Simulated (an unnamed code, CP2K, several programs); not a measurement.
Energy against volume for an 8-atom cell of RbAsF₆ (R-3) from a materials database, at fixed shape and fractional coordinates, computed by several methods (PBE and r2SCAN, where shown, with plane waves in the unnamed code); the cell shown is that of r2SCAN. With free coordinates or axes held, a curve is too stiff, and on another method's shape its minimum isn't the method's own volume. It is trigonal, R-3 (No. 148); conventional cell a = 7.462 Å, c = 7.485 Å, 15.04 Å³ an atom. Around Rb lie 12 F at 2.96–3.07 Å; around As lie 6 F at 1.74 Å; around F lie 1 As at 1.74 Å and 2 Rb at 2.96–3.07 Å. Calculated for a static, non-magnetic cell. Energies count from each curve's lowest point; fits are third-order Birch-Murnaghan.

```cif
data_structure
_symmetry_space_group_name_H-M 'R-3:H'
_symmetry_Int_Tables_number 148
_cell_length_a 7.4622
_cell_length_b 7.4622
_cell_length_c 7.4850
_cell_angle_alpha 90.000
_cell_angle_beta 90.000
_cell_angle_gamma 120.000
_cell_volume 360.96
loop_
_atom_site_label
_atom_site_type_symbol
_atom_site_symmetry_multiplicity
_atom_site_Wyckoff_symbol
_atom_site_fract_x
_atom_site_fract_y
_atom_site_fract_z
_atom_site_occupancy
Rb1 Rb 3 b 0.00000 0.00000 0.50000 1
As1 As 3 a 0.00000 0.00000 0.00000 1
F1 F 18 f 0.54588 0.72793 0.53099 1
```

Problem. PBE, on the shape of its own relaxed cell, gives

| V (Å³/atom) | E (meV/atom) |
| --- | --- |
| 16.065 | 15.48 |
| 16.577 | 3.69 |
| 17.090 | 0.00 |
| 17.603 | 3.16 |
| 18.115 | 12.00 |

What equilibrium volume and bulk modulus follow?

Solution. V₀ = 17.09 Å³ an atom and B₀ = 71 GPa.

PBE/SZV (CP2K), on the shape of the cell shown:
```csv
V (Å³/atom),E (meV/atom)
13.235,593.15
14.138,366.42
15.040,201.56
15.942,83.30
16.845,0.00
```
The lowest point is an end point, so the minimum isn't bracketed.

light PBE (260 eV, its own mesh), on the shape of the cell shown:
```
V (Å³/atom)  E (meV/atom)
     13.837        204.59
     14.438         91.50
     15.040         64.03
     15.642         49.90
     16.243          0.00
     16.845         16.33
```
The points scatter about a smooth fit, as a low cutoff and a light mesh can make them, so no fit is quoted.

PBE/DZVP (CP2K), on the shape of the cell shown:
```csv
V (Å³/atom),E (meV/atom)
13.235,194.33
14.138,85.38
15.040,25.28
15.942,0.00
16.845,0.41
```
V₀ = 16.37 Å³ an atom and B₀ = 70 GPa.

Problem. r2SCAN, on the shape of its own relaxed cell, gives

| V (Å³/atom) | E (meV/atom) |
| --- | --- |
| 14.138 | 17.59 |
| 14.589 | 4.09 |
| 15.040 | 0.00 |
| 15.491 | 3.82 |
| 15.942 | 14.30 |

What equilibrium volume and bulk modulus follow?

Solution. V₀ = 15.03 Å³ an atom and B₀ = 94 GPa.

Wall-clock times with 8 atoms in the input, where recorded: PBE single point in the unnamed code (11 runs), 0.49 to 2 s each; r2SCAN single point in the unnamed code (5 runs), 4.3 to 4.9 s each. They ran on 2 threads of Arm Neoverse V2. The times give a sense of scale, and aren't a controlled comparison. The hosts were shared, and the unnamed code was a development build.
